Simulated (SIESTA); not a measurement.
**HfTe2 under changes of volume**

One of the cells (32.358 Å³/atom); the others are scaled copies at fixed shape and fractional positions:

```
Hf Te
1.0
     3.99240    0.00000    0.00000
    -1.99620    3.45752    0.00000
     0.00000    0.00000    7.03236
Hf Te
1 2
Direct
  0.00000 0.00000 0.00000
  0.66667 0.33333 0.75270
  0.33333 0.66667 0.24730
```

The cell is a database's computed one.

```yaml
Program: SIESTA 5.4.2
Functional: LDA
Potentials_or_basis: PseudoDojo 0.4 standard (LDA files)
Basis: DZP (energy shift 0.003 Ry; two zetas on semicore shells)
Grid_cutoff: 800 Ry
Energy_shift: 0.003 Ry
k_mesh: 8 × 8 × 4
Occupations: fermi-dirac, width 0.05 eV
Spin: no spin polarisation
```

| volume (Å³/atom) | energy over the lowest point (meV/atom) | pressure (GPa) | largest force (eV/Å) |
| --- | --- | --- | --- |
| 30.416 | 0.00 | 0.0 | 0.524 |
| 31.063 | 2.73 | -1.4 | 0.279 |
| 31.711 | 10.95 | -2.7 | 0.052 |
| 32.358 | ? | ? | ? |
| 33.005 | 41.79 | -4.9 | 0.348 |
| 33.652 | 63.49 | -5.8 | 0.527 |
| 34.299 | 88.79 | -6.7 | 0.693 |

Question: What does the run at 32.358 Å³/atom give?

Answer: Energy over the lowest point 24.13 meV/atom; pressure -3.8 GPa; largest force 0.155 eV/Å.

Worked out: A Birch-Murnaghan fit of order 3 (a polynomial in V^(-2/3)) to the other rows has its minimum at 30.44 Å³/atom with B0 = V·E''(V) = 71 GPa and B' = 3.9 at fixed shape and positions, which overstates the stiffness. It gives 24.14 meV/atom at 32.358 Å³/atom, against the run's 24.13, and -dE/dV = -3.8 GPa, against -3.8.

Energies are extrapolated to zero smearing.

Caveats: short orbitals over semicore shells can move pressures by several GPa; the basis of atomic orbitals isn't converged, which shifts pressures, moduli and gaps.

Timing: 7 timed runs behind this (LDA single point; inputs of 3 atoms) needed 83 to 89 s of wall time each (median 85 s), on one thread of Intel Xeon Platinum 8259CL (Skylake/Cascade Lake). Launch command of the longest: `siesta HfTe2.fdf > HfTe2.out 2>&1`. The hosts were shared with other jobs.
